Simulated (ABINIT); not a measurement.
Runs of ABINIT 10.8.3 (patched build) on HgS. It takes space group F-43m (No. 216, cubic). Conventional cell: a = 5.852 Å, b = 5.852 Å, c = 5.852 Å, α = 90.00°, β = 90.00°, γ = 90.00°. Around Hg (site symmetry -43m) lie 4 S at 2.53 Å. S (site symmetry -43m) has 4 Hg at 2.53 Å as nearest neighbours. Measurements of this composition are mostly on another form, of space group No. 152.

```csv
task,level,potentials or basis,cutoff (eV),fine-grid cutoff,gap on the mesh (eV),pressure (GPa)
band structure,BP86,PseudoDojo NC SR PBE v0.4.1 standard,898,-,none,(a)
band structure,AM05,JTH PAW PBE v2.0,544,1088.46 eV,none,1.4
band structure,PW91,JTH PAW PBE v2.0,544,1088.46 eV,none,4.3
band structure,LDA-PZ,JTH PAW LDA v2.0,544,1088.46 eV,none,-1.2
```

Alike in all rows: no spin polarisation; cell as given; k mesh 8 × 8 × 8; smearing fermi-dirac 0.05 eV.

**Question.** Estimate the missing entries.

**Answer.** (a) 4.6.

Caveats: spin-orbit coupling is left out, which moves the levels of the heavy elements; the PAW data sets were made with another functional, which shifts forces and pressure a little (some runs); the potentials were made for another functional, which shifts forces and pressure (some runs).

A k mesh can miss the band edges, and the runs leave out spin-orbit coupling on Hg.

A gap of «none» marks a metal or a gap under the smearing width.

The runs don't all hold the same shells in valence.

Runs at the PBE level aren't shown here.

Wall-clock times with 2 atoms in the input: AM05 band structure, 2 min; LDA-PZ band structure, 2.3 min; PW91 band structure, 2.3 min; BP86 band structure, 4.6 min. They ran on one thread of Arm Neoverse V1. Launch command: `abinit run.abi > log 2>&1`. Each time covers all that its run computed. The hosts were shared, so the times are rough.
